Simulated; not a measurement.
**What strain does to Na2S (Fm-3m)**

A 3-atom cell of Na2S started from a crystallographic database, relaxed with r2SCAN. The symmetry is Fm-3m (No. 225, cubic); a = 6.511 Å in the conventional setting, 23.00 Å³ an atom. Na has 4 S at 2.82 Å; S has 8 Na at 2.82 Å.

The axes x, y and z are those of this cell:
```xyz
3
Lattice="0.0000 3.2554 3.2554 3.2554 0.0000 3.2554 3.2554 3.2554 0.0000" Properties=species:S:1:pos:R:3 pbc="T T T"
Na    1.6277    1.6277    1.6277
Na    4.8831    4.8831    4.8831
S     0.0000    0.0000    0.0000
```

Unstrained: With PBE the gap is 2.534 eV and direct, at Γ. r2SCAN gives a direct gap of 3.088 eV at Γ. HSE06 gives a direct gap of 3.526 eV at Γ. Meshes: PBE 8×8×8, r2SCAN 8×8×8, HSE06 6×6×6. Strains are changes of length per length. After each strain the atoms were relaxed again with r2SCAN in this cell and within any symmetry left, so distortions that break it or need a larger cell weren't tested; points keep the names that they have in the unstrained zone. Spin-unpolarised throughout; all numbers are computed.

Changes of the least gap in eV (an overlap counts as a negative gap):
```csv
strain,volume change (%),space group,PBE,r2SCAN,HSE06,"energy rise, r2SCAN (meV/atom)"
uniaxial -5.29 % along x,-5.3,I4/mmm,+0.117,+0.127,+0.135,12.2
"biaxial +3.89 % in x and y, z held",+7.9,I4/mmm,-0.292,-0.305,-0.320,15.0
isotropic -3.98 % on every length,-11.5,Fm-3m,+0.433,+0.456,+0.478,36.1
uniaxial -2.02 % along y,-2.0,I4/mmm,+0.043,+0.047,+0.050,1.7
```

Uniaxial -5.29 % along x, other directions held. HSE06: the gap goes from 3.526 to 3.661 eV (+0.135 eV); with r2SCAN the top three valence levels at Γ, degenerate before, become 1+2 from the top over 91 meV. Stress change with r2SCAN, compression positive: xx +3.28, yy +1.12, zz +1.12 GPa.

Biaxial +3.89 % in x and y, z held. HSE06: the gap goes from 3.526 to 3.206 eV (-0.320 eV); with r2SCAN the top three valence levels at Γ, degenerate before, become 1+2 from the top over 63 meV. Stress change with r2SCAN, compression positive: xx -2.50, yy -2.50, zz -1.02 GPa.

Isotropic -3.98 % on every length. HSE06: the gap goes from 3.526 to 4.004 eV (+0.478 eV). Stress change with r2SCAN, compression positive: xx +4.87, yy +4.87, zz +4.87 GPa. For HSE06, dE_g/d ln V = -3.9 eV over this step.

Uniaxial -2.02 % along y, other directions held. HSE06: the gap goes from 3.526 to 3.576 eV (+0.050 eV); with r2SCAN the top three valence levels at Γ, degenerate before, become 1+2 from the top over 36 meV. Stress change with r2SCAN, compression positive: xx +0.38, yy +1.20, zz +0.38 GPa.

The meshes of the hybrids are coarse, so their gaps aren't converged to the digits shown.

The splittings at Γ are without spin-orbit coupling, which regroups them where it is of like size.

Wall time of the runs with 3 atoms in the input: PBE single point (5 runs), 0.8 to 1.6 s each; r2SCAN single point (5 runs), 2.3 to 3.9 s each; HSE06 single point (5 runs), 28 to 45 s each. They ran on 4 threads of Arm Neoverse V1. Launch command: `dft run input.yaml --threads 4 --pin off --max-ram 4608MiB --backend cpu --events-out ev --progress --plain --runs-dir out`. This isn't a like-for-like benchmark. The hosts were shared, so the times are rough. The program was a development build.
